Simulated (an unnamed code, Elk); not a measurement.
**Do two all-electron codes agree on Sc?**

```xyz
1
Lattice="0.0000 2.2705 2.2705 2.2705 0.0000 2.2705 2.2705 2.2705 0.0000" Properties=species:S:1:pos:R:3 pbc="T T T"
Sc    0.0000    0.0000    0.0000
```

The cell is COD entry 9008483, as deposited and not checked against the literature; nothing was relaxed.

Spin polarisation is left out, and whether a magnetic state lies lower isn't shown here.

Methods: DFT, PBE, all-electron LAPW, scalar-relativistic (unnamed code); DFT, PBE, all-electron APW+lo, Dirac cores, scalar-relativistic bands (Elk 11.2.3 with local patches).

For LAPW: a Γ-centred 12×12×12 k mesh, Fermi–Dirac smearing of 0.03 eV, basis error target 0.25 meV/atom, no spin polarisation. Elk uses a Γ-centred 11×11×11 k mesh, Fermi–Dirac smearing of 0.0816 eV, R·Kmax = 8 on the mean sphere radius, lmax = 10.

Levels are in eV from the Fermi level of each run, named by the unnamed code's filling and matched by band index.

Question: Give the gap or its absence and band levels at some symmetry points as each program finds them.

Answer: Gap: none: with an odd electron count and no spin polarisation the bands can't all be full, a metal in this set-up (spin order or a larger cell could open a gap).
```tsv
quantity	unnamed code	Elk	difference
highest filled level at U (0.625, 0.250, 0.625)	-0.444	-0.443	+0.001
lowest empty level at U (0.625, 0.250, 0.625)	0.939	0.939	0.000
highest filled level at X (0.500, 0.000, 0.500)	-0.698	-0.692	+0.006
lowest empty level at X (0.500, 0.000, 0.500)	2.096	2.092	-0.004
highest filled level at L (0.500, 0.500, 0.500)	-1.823	-1.825	-0.002
lowest empty level at L (0.500, 0.500, 0.500)	0.321	0.318	-0.003
third empty level at L (0.500, 0.500, 0.500)	1.530	1.539	+0.009
```

Question: How closely do the listed levels (all under 8 eV) agree, and where least?

Answer: On average within 4 meV; the largest difference is 9 meV, for the third empty level at L (0.500, 0.500, 0.500). Mesh, smearing or basis can differ between the runs, so the differences give a measure of numerical error and don't rank the programs.

Wall times: unnamed code, 7.6 s on one thread (processor not recorded). The times give a sense of scale. Some hosts were shared, so the times are rough. The unnamed code was a development build.
